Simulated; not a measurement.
**La2Sb**

The computed numbers are results of PBE with spin–orbit coupling (two-component spinors) in a plane-wave PAW code at 420 eV, 8×8×8 k-mesh, Gaussian smearing of 0.05 eV. The datasets are the program's generated set soft_2.

```
La Sb
1.0
    -2.33022    2.33022    9.10720
     2.33022   -2.33022    9.10720
     2.33022    2.33022   -9.10720
La Sb
4 2
Direct
  0.50000 0.00000 0.50000
  0.00000 0.50000 0.50000
  0.32124 0.32124 0.00000
  0.67876 0.67876 0.00000
  0.13802 0.13802 0.00000
  0.86198 0.86198 0.00000
```

The chain of runs began from a cell as deposited in COD, expanded in volume.

The run above is the reference. The same cell was run again with other input settings; several of them aren't fit for production, so the rows show the settings' effect and aren't properties of the material.

| keys changed | outcome | ΔE (meV/atom) | P (GPa) | gap on the mesh (eV) | cell moment (μB) | largest force component (eV/Å) | SCF iterations | rough core-seconds | new warnings |
| --- | --- | --- | --- | --- | --- | --- | --- | --- | --- |
| none (reference) | converged | 0.0 | 0.0 | metal | 0.00 (no moment typed) | 0.006 | – | – | – |
| scf.algorithm: "density_mixing"; scf.initial_density.chi_scale: 0.3 | converged | 0.0 | 0.0 | metal | 0.00 (no moment typed) | 0.006 | 12 | 290 | – |

ΔE is the energy with the smearing extrapolated to zero. It is left out where the change alters the Hamiltonian or the spin treatment. The varied runs start from atomic densities (corrected by the program's trained start where that serves), with the default search for lower states unless a row changes it.

(1) What happens with these changes: scf.occupations.method: "gaussian" → "methfessel_paxton"; scf.occupations.width: 0.05 → 0.2; hamiltonian.hubbard: {"sites": [{"species": "La", "l": "f", "u_eff": 2.0}], "double_counting": "amf"}; scf.eigensolver.kind: "davidson"?

(2) What happens with these changes: hamiltonian.dispersion: "d4"; hamiltonian.hubbard: {"sites": [{"species": "La", "l": "f", "u_eff": 2.0}], "double_counting": "fll"}?

Answers:

(1) outcome converged, P (GPa) 0.0, gap on the mesh (eV) metal, cell moment (μB) 0.00 (no moment typed), largest force component (eV/Å) 0.015, SCF iterations 13, rough core-seconds 500, new warnings filled band counts differ across k points.

(2) outcome converged, P (GPa) -1.3, gap on the mesh (eV) metal, cell moment (μB) 0.00 (no moment typed), largest force component (eV/Å) 0.061, SCF iterations 11, rough core-seconds 400, new warnings filled band counts differ across k points.

The pair part of a dispersion correction pulls inward (a three-body part mostly pushes out), and in metals and ionic crystals with large ions it often overbinds.

Hardware for the timed run behind this: 4 threads of Intel Xeon 6975P-C (Granite Rapids). The host was shared with other jobs. The program was a development build.
